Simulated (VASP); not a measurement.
Runs of VASP 6.6.1 on Cu2O (Cuprite). Symmetry: Pn-3m, No. 224, cubic system. The conventional cell has a = 4.260 Å, b = 4.260 Å, c = 4.260 Å, α = 90.00°, β = 90.00°, γ = 90.00°. Around Cu (site symmetry -3m) lie 2 O at 1.84 Å. O (site symmetry -43m) is surrounded by 4 Cu at 1.84 Å. 

```csv
task,level,potentials or basis,cell,k mesh,cutoff (eV),smearing,gap on the mesh (eV),pressure (GPa)
density of states,PBEsol,"VASP PAW PBE potentials, release 54 (Cu, O)",volume scaled by 0.8,6 × 6 × 6,520,gaussian 0.05 eV,(a),42.7
single point,PBE,"VASP PAW PBE potentials, release 64 (Cu, O)",as given,6 × 6 × 6,500,gaussian 0.02 eV,0.54,3.9
relaxation of cell and atoms,PW91,"VASP PAW PBE potentials, release 64 (Cu, O)",relaxed from: volume scaled by 1.15,6 × 6 × 6,600,fermi-dirac 0.05 eV,0.49,-0.1
single point,LDA,"VASP PAW LDA potentials, release 64 (Cu, O)",as given,9 × 9 × 9,900,gaussian 0.05 eV,(b),-7.3
```

Alike in all rows: no spin polarisation.

Problem. Estimate the missing entries.

Solution. (a) 0.30; (b) 0.55.

Caveats: the PAW data sets were made with another functional, which shifts forces and pressure a little (some runs); an odd mesh through Γ misses points on the zone boundary, where band edges often lie (some runs).

Timing: 4 timed runs behind this (inputs of 6 atoms) needed 32 s to 3.5 min of wall time each, on one MPI rank of AMD EPYC 9R45 (Zen 5) or Intel Xeon Platinum 8488C (Sapphire Rapids). For example: PBE single point, 43 s; PW91 cell relaxation, 3.2 min; LDA single point, 3.5 min. Each time covers all that its run computed. The hosts were shared with other jobs.
